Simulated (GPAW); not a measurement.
**TiRh in GPAW: the effect of functional**

Slab: TiRh, a slab with vacuum.

```
Ti Rh
1.0
     2.98800    0.00000    0.00000
     0.00000    2.98800    0.00000
     0.00000    0.00000   26.72500
Ti Rh
4 4
Direct
  0.50000 0.50000 0.28064
  0.50000 0.50000 0.40599
  0.50000 0.50000 0.53134
  0.50000 0.50000 0.65669
  0.00000 0.00000 0.34331
  0.00000 0.00000 0.46866
  0.00000 0.00000 0.59401
  0.00000 0.00000 0.71936
```

The cell isn't the ideal one: the (0 0 1) slab of TiRh, cut from the database cell, not relaxed.

Alike in all runs:

```yaml
Program: GPAW 26.7.0
Task: single point
Cutoff: 450 eV
Basis: pw
k_mesh: 9 × 9 × 1
Occupations: fermi-dirac, width 0.05 eV
Spin: no spin polarisation
```

```csv
functional,potentials or basis,largest force (eV/Å),work function (eV)
LDA,the program's PAW data sets (release 1.2.1) made for this functional,2.02,4.94
PBEsol,PAW data sets generated in the run's folder for this functional,1.71,4.67
RPBE,the program's PAW data sets (release 1.2.1) made for this functional,1.62,4.38
r2SCAN,GPAW PAW data sets (gpaw-data 1.2.1),1.76,4.49
vdW-DF-cx,GPAW PAW data sets (gpaw-data 1.2.1),?,?
BEEF-vdW,GPAW PAW data sets (gpaw-data 1.2.1),1.51,4.76
revPBE,the program's PAW data sets (release 1.2.1) made for this functional,1.63,4.40
WC,PAW data sets generated in the run's folder for this functional,1.67,4.66
```

Task: What does the run with functional vdW-DF-cx give?

Result: Largest force 1.58 eV/Å; work function 4.71 eV.

Caveats: the PAW data sets were made with another functional, which shifts forces and pressure a little (some runs).

Runs at the PBE level aren't shown here.

Cost: 8 timed runs behind this (inputs of 8 atoms) took 7.5 to 26 min of wall time each (median 8.7 min), on one thread of Arm Neoverse V1. Of these: PBEsol single point, 7.5 min; WC single point, 8 min; RPBE single point, 8.6 min; vdW-DF-cx single point, 8.8 min; revPBE single point, 12 min; r2SCAN single point, 26 min. The times give a sense of scale, and aren't a controlled comparison. The hosts were shared, so the times are rough.
